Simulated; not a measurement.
# NbAl3 (I4/mmm): further runs

Runs on NbAl3. Level: PBEsol. Tasks: relaxation of cell and atoms.

Program: an electronic-structure code. These are calculated values, not measurements. Logs are shortened: lines on timing, memory, paths and dates and some standing lists are left out, and cuts for length are marked.

### 1 Starting point

It takes space group I4/mmm (No. 139, tetragonal). Conventional cell: a = 3.834 Å, b = 3.834 Å, c = 8.585 Å, α = 90.00°, β = 90.00°, γ = 90.00°. Around Nb (site symmetry 4/mmm) lie 12 Al at 2.71 to 2.88 Å. Around Al (site symmetry -4m2) lie 8 Al at 2.71 to 2.88 Å and 4 Nb at 2.88 Å. Al (site symmetry 4/mmm) is surrounded by 4 Nb at 2.71 Å and 8 Al at 2.88 Å.

The cell comes from a database or a generator and needn't be the stable form of this composition.

### 2 Relaxation of cell and atoms, PBEsol, target pressure 20 GPa, at which the enthalpy is minimised

The input, input.yaml:

```yaml
crystal:
  lattice:
    - [-1.9169829227, 1.9169829227, 4.2924503537]
    - [1.9169829227, -1.9169829227, 4.2924503537]
    - [1.9169829227, 1.9169829227, -4.2924503537]
  atoms:
    - { symbol: Nb, position: [0.0, 0.0, 0.0] }
    - { symbol: Al, position: [0.25, 0.75, 0.5] }
    - { symbol: Al, position: [0.75, 0.25, 0.5] }
    - { symbol: Al, position: [0.5, 0.5, 0.0] }
hamiltonian:
  xc: pbesol
  pseudopotentials: { kind: paw }
kpoints:
  mp_grid: { grid: [10, 10, 10] }
scf:
  occupations: { method: fermi_dirac, width: 0.05 }
output:
  forces: true
  stress: true
  eigenvalues: true
  write_density: true
  write_potential: true
  elf: true
  volumetric_format: npy
relax:
  f_tol: 0.01
  max_steps: 40
  cell: { stress_tol: 0.05, p_target: 20.0 }
```

Potentials or basis: built-in PAW.

Run with:

```sh
$ dft run input.yaml --threads 2 --pin off --max-ram 5632MiB --backend cpu --events-out ev --progress --plain --runs-dir out
```

Log:

```text
Warning: RAYON_NUM_THREADS=2 ignored (pool sized by the plan → 2); use --threads N
Engine: dft, aarch64-unknown-linux-gnu
Pseudopotentials: kind: paw
Pseudopotential: Nb, paw, valence charge 13, recommended cutoff 420 eV (normal), Nb.paw
Pseudopotential: Al, paw, valence charge 3, recommended cutoff 420 eV (normal), Al.paw
Functional definition: PBEsol
  exchange = pbesol_x
  correlation = pbesol_c
Crystal: 4 atoms, lattice volume = 63.096 Å³
Basis set: ecut = 420 eV, 1219 PW (Γ), exchange–correlation on 72×72×72 points (8 copies of the dense FFT grid, shifted against one another)
Bands: 15, of which v1, the nominal top of the filled ones, is band 11 counted from 1 (10 counted from 0)
Symmetry: 16 space group operations
Space group: I4/mmm (ITA 139), of the structure as read, at distance tolerance 4.0e-5 Å
k-points: 102 of 1000
Non-local potential: Nb, projectors of the file, l = 0: 3, l = 1: 2, l = 2: 2, l = 3: 1
Non-local potential: Al, projectors of the file, l = 0: 2, l = 1: 2, l = 2: 1
PAW form: soft (Blöchl's): semilocal exchange-correlation on the pseudo side does not see the compensation charge
PAW frozen core: Nb, regenerated for the run's functional, and the local potential with it (the file was generated under x = pbe(κ = 0.804, μ = 0.2195149727645171), c = pbe(β = 0.06672455060314922))
PAW frozen core: Al, regenerated for the run's functional, and the local potential with it (the file was generated under x = pbe(κ = 0.804, μ = 0.2195149727645171), c = pbe(β = 0.06672455060314922))
PAW one-centre angular grid: Nb, 590 points (default); XC on 64 Gauss nodes
PAW one-centre angular grid: Al, 110 points (default); XC on 64 Gauss nodes
Initial density: superposition of atomic densities (neutral atoms: chi_scale 0, normalization atom), corrected by the library's trained network
Initial wavefunctions: pseudopotential atomic-orbital guess
Functional: x = pbesol(κ = 0.804, μ = 0.12345679012345678), c = pbesol(β = 0.046)
SCF iter   1: F=—  HF=-6070.797926 eV  |F-HF|=—  |Δ(HF+E_count)|=         —  Δρ=3.10e-3  dr2=1.29e-2  ethr=1.77e-3  ⟨swp⟩=5.8  Hψ=9243  notcnv=0
preconditioner: auto → Kerker (q_TF=auto, 2.289 Å⁻¹)  [metal: Δε(μ)=0.070 eV  Ē_g=5.891 eV  σ=0.050 eV  W_gap=0.34  n_scr=10 (ndim 8)  ℏωp=17.5 eV  f_vac=0.000  D(μ)=0.48/eV (n_scr^D=0)]
SCF iter   2: F=—  HF=-6070.795846 eV  |F-HF|=—  |Δ(HF+E_count)|=   2.08e-3  Δρ=1.56e-3  dr2=2.23e-3  ethr=5.88e-5  ⟨swp⟩=1.0  Hψ=2350  notcnv=0
SCF iter   3: F=—  HF=-6070.795371 eV  |F-HF|=—  |Δ(HF+E_count)|=   4.75e-4  Δρ=5.64e-4  dr2=4.35e-4  ethr=1.01e-5  ⟨swp⟩=2.0  Hψ=2162  notcnv=0
SCF iter   4: F=—  HF=-6070.795245 eV  |F-HF|=—  |Δ(HF+E_count)|=   1.26e-4  Δρ=1.07e-4  dr2=7.50e-6  ethr=1.98e-6  ⟨swp⟩=2.0  Hψ=2130  notcnv=0
SCF iter   5: F=—  HF=-6070.795250 eV  |F-HF|=—  |Δ(HF+E_count)|=   4.56e-6  Δρ=1.54e-5  dr2=1.34e-7  ethr=3.41e-8  ⟨swp⟩=2.0  Hψ=2214  notcnv=0
SCF iter   6: F=-6070.795250 eV  HF=-6070.795250 eV  |F-HF|=1.55e-10  |Δ(HF+E_count)|=   1.46e-9  Δρ=1.83e-6  dr2=1.32e-9  ethr=4.55e-10  ⟨swp⟩=7.9  Hψ=9903  notcnv=0
SCF 1 converged in 6 iterations: F = -6070.795250 eV  dr2 = 1.32e-9
relax step   1: F+E_penalty+E_count = -6070.79524975 eV  Δ(F+E_penalty+E_count) = +0.000e0 eV  max|allowed force component| = 1.388e-17 eV/Å  Δτ_max = 0.0000 Å  P = -0.973 GPa  Ω = 63.096 Å³  (6 SCF iters, dr2 threshold 1.00e-7 eV, accepted)
Crystal: 4 atoms, lattice volume = 55.073 Å³
Basis set: ecut = 420 eV, 1073 PW (Γ), exchange–correlation on 72×72×72 points (8 copies of the dense FFT grid, shifted against one another)
Initial density: handed on by an earlier stage of this run
Initial wavefunctions: those handed on with the density
iter 1 solved again at ethr=4.99e-5 eV; its pass at ethr=3.10e-3 eV (dr2=1.10e-2 eV) is discarded
SCF iter   1: F=—  HF=-6070.337216 eV  |F-HF|=—  |Δ(HF+E_count)|=         —  Δρ=5.10e-3  dr2=1.11e-2  ethr=4.99e-5  ⟨swp⟩=1.0  Hψ=10379  notcnv=0
preconditioner: auto → Kerker (q_TF=auto, 2.341 Å⁻¹)  [metal: Δε(μ)=0.068 eV  Ē_g=6.546 eV  σ=0.050 eV  W_gap=0.33  n_scr=10 (ndim 8)  ℏωp=18.7 eV  f_vac=0.000  D(μ)=0.33/eV (n_scr^D=0)]
SCF iter   2: F=—  HF=-6070.329989 eV  |F-HF|=—  |Δ(HF+E_count)|=   7.23e-3  Δρ=3.08e-3  dr2=3.60e-3  ethr=4.99e-5  ⟨swp⟩=2.1  Hψ=1858  notcnv=0
SCF iter   3: F=—  HF=-6070.327704 eV  |F-HF|=—  |Δ(HF+E_count)|=   2.29e-3  Δρ=8.64e-4  dr2=3.73e-4  ethr=1.64e-5  ⟨swp⟩=1.0  Hψ=1531  notcnv=0
SCF iter   4: F=—  HF=-6070.327568 eV  |F-HF|=—  |Δ(HF+E_count)|=   1.36e-4  Δρ=2.26e-4  dr2=2.69e-5  ethr=1.69e-6  ⟨swp⟩=2.1  Hψ=2073  notcnv=0
SCF iter   5: F=-6070.327554 eV  HF=-6070.327554 eV  |F-HF|=3.82e-8  |Δ(HF+E_count)|=   1.37e-5  Δρ=1.53e-5  dr2=9.74e-8  ethr=1.82e-9  ⟨swp⟩=6.8  Hψ=10562  notcnv=0
SCF 2 converged in 5 iterations: F = -6070.327554 eV  dr2 = 9.74e-8
relax step   2: F+E_penalty+E_count = -6070.32755399 eV  Δ(F+E_penalty+E_count) = +4.677e-1 eV  max|allowed force component| = 5.204e-18 eV/Å  Δτ_max = 0.0000 Å  P = +22.193 GPa  Ω = 55.073 Å³  energy of the carried Pulay correction = +2.804e-3 eV  (5 SCF iters, dr2 threshold 4.00e-7 eV, accepted)
[... 28 lines left out ...]
Crystal: 4 atoms, lattice volume = 55.637 Å³
iter 1 solved again at ethr=2.28e-10 eV; its pass at ethr=3.10e-3 eV (dr2=5.01e-8 eV) is discarded
SCF iter   1: F=—  HF=-6070.401061 eV  |F-HF|=—  |Δ(HF+E_count)|=         —  Δρ=1.18e-5  dr2=5.56e-8  ethr=2.28e-10  ⟨swp⟩=2.0  Hψ=9820  notcnv=0
preconditioner: auto → Kerker (q_TF=auto, 2.337 Å⁻¹)  [metal: Δε(μ)=0.081 eV  Ē_g=6.495 eV  σ=0.050 eV  W_gap=0.38  n_scr=10 (ndim 8)  ℏωp=18.6 eV  f_vac=0.000  D(μ)=0.32/eV (n_scr^D=0)]
SCF iter   2: F=—  HF=-6070.401064 eV  |F-HF|=—  |Δ(HF+E_count)|=   3.59e-6  Δρ=7.42e-6  dr2=2.49e-8  ethr=2.28e-10  ⟨swp⟩=1.9  Hψ=2043  notcnv=0
SCF iter   3: F=-6070.401064 eV  HF=-6070.401064 eV  |F-HF|=1.02e-9  |Δ(HF+E_count)|=   1.57e-8  Δρ=1.74e-6  dr2=1.72e-9  ethr=4.72e-11  ⟨swp⟩=4.2  Hψ=7602  notcnv=0
SCF 6 converged in 3 iterations: F = -6070.401064 eV  dr2 = 1.72e-9
relax step   6: F+E_penalty+E_count = -6070.40106424 eV  Δ(F+E_penalty+E_count) = +2.092e-3 eV  max|allowed force component| = 5.204e-18 eV/Å  Δτ_max = 0.0000 Å  P = +20.002 GPa  Ω = 55.637 Å³  energy of the carried Pulay correction = +6.123e-6 eV  (3 SCF iters, dr2 threshold 1.04e-8 eV, accepted)
iter 1 solved again at ethr=7.22e-8 eV; its pass at ethr=3.10e-3 eV (dr2=1.59e-5 eV) is discarded
SCF iter   1: F=—  HF=-6070.401054 eV  |F-HF|=—  |Δ(HF+E_count)|=         —  Δρ=1.73e-6  dr2=1.50e-9  ethr=7.22e-8  ⟨swp⟩=2.9  Hψ=13163  notcnv=0
eigensolver tolerance schedule: the retry pair's looser diagonalisation over-reported the residual by 10560.96 of it (diagonalisation noise at 0.33 of the residual, at the tolerance the schedule requests for it); recorded, not acted on — ethr = c·dr2/N_el stays at c = 1.0e-1
SCF iter   2: F=—  HF=-6070.401057 eV  |F-HF|=—  |Δ(HF+E_count)|=   3.14e-6  Δρ=1.09e-6  dr2=6.51e-10  ethr=6.83e-12  ⟨swp⟩=2.8  Hψ=2883  notcnv=0
SCF iter   3: F=—  HF=-6070.401057 eV  |F-HF|=—  |Δ(HF+E_count)|=  2.50e-10  Δρ=3.88e-7  dr2=1.31e-10  ethr=2.96e-12  ⟨swp⟩=2.8  Hψ=2561  notcnv=0
SCF iter   4: F=-6070.401057 eV  HF=-6070.401057 eV  |F-HF|=8.19e-12  |Δ(HF+E_count)|=  2.46e-11  Δρ=1.44e-7  dr2=1.11e-11  ethr=1.00e-12  ⟨swp⟩=5.5  Hψ=6646  notcnv=0
SCF 7 converged in 4 iterations: F = -6070.401057 eV  dr2 = 1.11e-11
relax step   7: F+E_penalty+E_count = -6070.40105738 eV  Δ(F+E_penalty+E_count) = +6.856e-6 eV  max|allowed force component| = 1.475e-17 eV/Å  Δτ_max = 0.0000 Å  P = +20.001 GPa  Ω = 55.637 Å³  stress off target by 2.47e-3 GPa  SCF on the basis re-selected at this cell (its energy is not comparable with the rows above)  (4 SCF iters)
basis re-selected at this cell: Δ(F+E_penalty+E_count) = +6.856e-6 eV, ΔP = -0.000 GPa vs the last step (what re-selecting the basis moved, of the pressure what is left beyond the Pulay correction that the steps carried, after the strain that the cell walked since its last selection, with what the two solves' SCF thresholds leave and, on support functions, any second-order correction that the steps lacked; it is no measure of the basis error at this ecutwfc). This SCF's stress stands 2.47e-3 GPa from its target on what of the cell is left free (relax.cell.stress_tol is 5.00e-2 GPa) and its largest allowed force component is 1.47e-17 eV/Å (relax.f_tol is 1.00e-2 eV/Å): within both
SCF converged after 4 iterations
Free energy (F): -6070.401057 eV
Harris-Foulkes:  -6070.401057 eV  (|F-HF|=8.19e-12)
Internal energy: -6070.398027 eV  (E = F + TS)
E sigma→0 (E₀):  -6070.399542 eV
Entropy (-TS):   -0.003030 eV (-0.758 meV/atom)
Fermi energy:    13.017995 eV
--- Per-component energies (eV) ---
  E_band       = -59.238490
  E_kinetic    = 478.565645
  E_local      = -1049.103800  (includes V_loc(G=0)·N_el)
  E_nonlocal   = 155.977064
  E_hartree    = 392.590819
  E_xc         = -298.999145
  E_vxc        = -308.115408  (∫ρ·V_xc dr)
  E_paw        = -4384.160135  (= ΣΔE_a)
  E_vpaw       = -121.743533  (= ΣTr[D̂ρ^β])
  E_aug_tail   = -0.000003  (compensation charges beyond the density's cutoff)
  E_ewald      = -1365.514599
  E_core_change = 0.246126  (= ΣΔE_core)
  E_smearing   = -0.003030  (= −TS)
  E_closure    = 0.000000  (closes the sum)
  Σ components = -6070.401057   (vs F -6070.401057, Δ=0.00e0)
--- Forces (eV/Å), atoms counted from 1 ---
  atom   1  Nb     0.00000000     0.00000000    -0.00000000
  atom   2  Al     0.00000000    -0.00000000     0.00000000
  atom   3  Al     0.00000000     0.00000000     0.00000000
  atom   4  Al    -0.00000000    -0.00000000     0.00000000
  max |Σ_I F_I| component: 1.39e-17 eV/Å
--- Stress (GPa, compression-positive) ---
       20.002470       0.000000       0.000000
        0.000000      20.002470       0.000000
        0.000000       0.000000      19.999543
  P = ⅓ Tr σ = 20.0015 GPa (200.015 kbar)
--- Band table (eV; the first three rows and the last of 102) ---
  k-point 0: bands = ["-41.0377", "-17.3160", "-17.3160", "-17.1795", "1.9370", "8.9794", "9.9072", "10.0607", "10.6963", "10.6963", "13.0957", "14.9508", "14.9508", "15.3682", "15.6120"]
  k-point 1: bands = ["-41.0366", "-17.3278", "-17.3255", "-17.1778", "2.1816", "9.1989", "9.4591", "9.9091", "10.1590", "11.4082", "12.1618", "14.9992", "15.1782", "15.2561", "16.3750"]
  k-point 2: bands = ["-41.0337", "-17.3567", "-17.3502", "-17.1736", "2.8888", "8.9036", "9.1662", "9.7548", "9.9568", "10.6343", "11.9140", "14.8237", "15.5343", "15.5963", "17.4514"]
  k-point 101: bands = ["-41.0373", "-17.3173", "-17.3173", "-17.1975", "3.9497", "4.5594", "9.4075", "11.8800", "11.9847", "11.9847", "12.8613", "12.8613", "13.3055", "16.2539", "18.9126"]
--- Relaxed structure (5 steps of the walk, 5 accepted, 2 SCFs on fresh bases) ---
  F+E_penalty+E_count = -6070.40105738 eV   max|allowed force component| = 1.475e-17 eV/Å   (the final SCF, on the basis selected at the relaxed cell)
  cell:  # Å, volume = 55.6369 Å³
    - [-1.839881563192947, 1.839881563192947, 4.1088747235918435]
    - [1.839881563192947, -1.839881563192947, 4.1088747235918435]
    - [1.839881563192947, 1.839881563192947, -4.1088747235918435]
  atoms:
    - { symbol: Nb, position: [-2.938680103884413e-35, 1.2960806186288913e-35, -1.1246092043280338e-35] }
    - { symbol: Al, position: [0.25, 0.75, 0.5] }
    - { symbol: Al, position: [0.75, 0.25, 0.5] }
    - { symbol: Al, position: [0.5, 0.5, -4.270637438234905e-35] }
```

It took 24 s on 2 threads of Arm Neoverse V1, shared host; peak memory 0.43 GiB.

Results:

| Item | Value |
| --- | --- |
| Free energy | -6070.4011 eV |
| Relaxed volume | 13.91 Å³/atom |
| Relaxed cell | a = 4.863 Å, b = 4.863 Å, c = 4.863 Å, α = 135.54°, β = 135.54°, γ = 64.69° |
| Space group after relaxing (to 0.05 Å) | I4/mmm (No. 139) |
| Energy change on relaxing (the enthalpy is what falls) | +98.5 meV/atom |
| Ionic steps | 7 |
| Pressure after relaxing | 20.0 GPa |
| Band gap on the k mesh | none (metal or under the smearing width) |

The path:
```tsv
step	energy change (eV)	largest force (eV/Å)	volume (Å³)
1	0.0000	0.0000	63.10
2	0.4677	0.0000	55.07
3	0.3789	0.0000	55.75
4	0.3908	0.0000	55.65
5	0.3921	0.0000	55.65
6	0.3942	0.0000	55.64
7	0.3942	0.0000	55.64
```

Final structure:
```cif
data_structure
_symmetry_space_group_name_H-M 'P 1'
_symmetry_Int_Tables_number 1
_cell_length_a 4.8635
_cell_length_b 4.8635
_cell_length_c 4.8635
_cell_angle_alpha 135.542
_cell_angle_beta 135.542
_cell_angle_gamma 64.689
_cell_volume 55.64
loop_
_atom_site_label
_atom_site_type_symbol
_atom_site_fract_x
_atom_site_fract_y
_atom_site_fract_z
_atom_site_occupancy
Nb1 Nb 0.00000 0.00000 0.00000 1
Al1 Al 0.25000 0.75000 0.50000 1
Al2 Al 0.75000 0.25000 0.50000 1
Al3 Al 0.50000 0.50000 0.00000 1
```

Caveat: the plane-wave basis is chosen anew once the cell has moved, so the energies of steps on either side of that aren't comparable; the PAW data sets come from PBE, with cores solved anew for the run's functional, which leaves a small shift of forces and pressure.

### 3 Relaxation of cell and atoms, PBEsol, target pressure 30 GPa, at which the enthalpy is minimised

Changes to input.yaml since step 2:

```diff
@@ -21,6 +21,2 @@
   eigenvalues: true
-  write_density: true
-  write_potential: true
-  elf: true
-  volumetric_format: npy
 relax:
@@ -28,2 +24,2 @@
   max_steps: 40
-  cell: { stress_tol: 0.05, p_target: 20.0 }
+  cell: { stress_tol: 0.05, p_target: 30.0 }
```

Potentials or basis: built-in PAW.

Run with:

```sh
$ dft run input.yaml --threads 2 --pin off --max-ram 5632MiB --backend cpu --events-out ev --progress --plain --runs-dir out
```

Log:

```text
Warning: RAYON_NUM_THREADS=2 ignored (pool sized by the plan → 2); use --threads N
Engine: dft, aarch64-unknown-linux-gnu
Pseudopotentials: kind: paw
Pseudopotential: Nb, paw, valence charge 13, recommended cutoff 420 eV (normal), Nb.paw
Pseudopotential: Al, paw, valence charge 3, recommended cutoff 420 eV (normal), Al.paw
Functional definition: PBEsol
  exchange = pbesol_x
  correlation = pbesol_c
Crystal: 4 atoms, lattice volume = 63.096 Å³
Basis set: ecut = 420 eV, 1219 PW (Γ), exchange–correlation on 72×72×72 points (8 copies of the dense FFT grid, shifted against one another)
Bands: 15, of which v1, the nominal top of the filled ones, is band 11 counted from 1 (10 counted from 0)
Symmetry: 16 space group operations
Space group: I4/mmm (ITA 139), of the structure as read, at distance tolerance 4.0e-5 Å
k-points: 102 of 1000
Non-local potential: Nb, projectors of the file, l = 0: 3, l = 1: 2, l = 2: 2, l = 3: 1
[... 120 lines left out ...]
       -0.000000      29.999830       0.000000
       -0.000000       0.000000      29.999585
  P = ⅓ Tr σ = 29.9997 GPa (299.997 kbar)
--- Band table (eV; the first three rows and the last of 102) ---
  k-point 0: bands = ["-40.2627", "-16.5675", "-16.5675", "-16.4398", "2.3470", "9.5379", "10.3946", "10.6624", "11.2539", "11.2539", "13.7428", "15.7196", "15.7196", "16.0681", "16.5138"]
  k-point 1: bands = ["-40.2613", "-16.5818", "-16.5788", "-16.4379", "2.6010", "9.7655", "9.9947", "10.4141", "10.7200", "12.0553", "12.7899", "15.6936", "15.9537", "16.0397", "17.2917"]
  k-point 2: bands = ["-40.2577", "-16.6167", "-16.6084", "-16.4328", "3.3331", "9.4069", "9.7191", "10.3521", "10.5058", "11.2113", "12.6186", "15.5159", "16.3344", "16.3965", "18.4218"]
  k-point 101: bands = ["-40.2621", "-16.5691", "-16.5691", "-16.4628", "4.4417", "5.0509", "9.9008", "12.4770", "12.6628", "12.6628", "13.4790", "13.4790", "13.9725", "16.9710", "19.7571"]
--- Relaxed structure (6 steps of the walk, 6 accepted, 2 SCFs on fresh bases) ---
  F+E_penalty+E_count = -6070.02731787 eV   max|allowed force component| = 2.255e-17 eV/Å   (the final SCF, on the basis selected at the relaxed cell)
  cell:  # Å, volume = 53.2257 Å³
    - [-1.813665304576878, 1.813665304576878, 4.045269350575697]
    - [1.813665304576878, -1.813665304576878, 4.045269350575697]
    - [1.813665304576878, 1.813665304576878, -4.045269350575697]
  atoms:
    - { symbol: Nb, position: [1.8303202478041842e-36, -3.2214555992268023e-35, -3.034114690847934e-35] }
    - { symbol: Al, position: [0.25, 0.75, 0.5] }
    - { symbol: Al, position: [0.75, 0.25, 0.5] }
    - { symbol: Al, position: [0.5, 0.5, 1.2044863745293981e-33] }
```

Run time: 25 s. Hardware: 2 threads of Arm Neoverse V1, shared host; peak memory 0.43 GiB.

What came out:

| Item | Value |
| --- | --- |
| Free energy | -6070.0273 eV |
| Relaxed volume | 13.31 Å³/atom |
| Relaxed cell | a = 4.790 Å, b = 4.790 Å, c = 4.790 Å, α = 135.50°, β = 135.50°, γ = 64.75° |
| Space group after relaxing (to 0.05 Å) | I4/mmm (No. 139) |
| Energy change on relaxing (the enthalpy is what falls) | +192.0 meV/atom |
| Ionic steps | 8 |
| Pressure after relaxing | 30.0 GPa |
| Band gap on the k mesh | none (metal or under the smearing width) |

The path:
| step | energy change (eV) | largest force (eV/Å) | volume (Å³) |
| --- | --- | --- | --- |
| 1 | 0.0000 | 0.0000 | 63.10 |
| 2 | 0.5215 | 0.0000 | 54.69 |
| 3 | 0.8274 | 0.0000 | 52.91 |
| 4 | 0.7622 | 0.0000 | 53.25 |
| 5 | 0.7642 | 0.0000 | 53.24 |
| 6 | 0.7655 | 0.0000 | 53.24 |
| 7 | 0.7679 | 0.0000 | 53.23 |
| 8 | 0.7679 | 0.0000 | 53.23 |

Final structure:
```
CELL_PARAMETERS angstrom
-1.81367 1.81367 4.04527
1.81367 -1.81367 4.04527
1.81367 1.81367 -4.04527
ATOMIC_POSITIONS crystal
Nb 0.00000 0.00000 0.00000
Al 0.25000 0.75000 0.50000
Al 0.75000 0.25000 0.50000
Al 0.50000 0.50000 0.00000
```

Caveat: the volume moved by over 15 %; the plane-wave basis is chosen anew once the cell has moved, so the energies of steps on either side of that aren't comparable; the PAW data sets come from PBE, with cores solved anew for the run's functional, which leaves a small shift of forces and pressure.
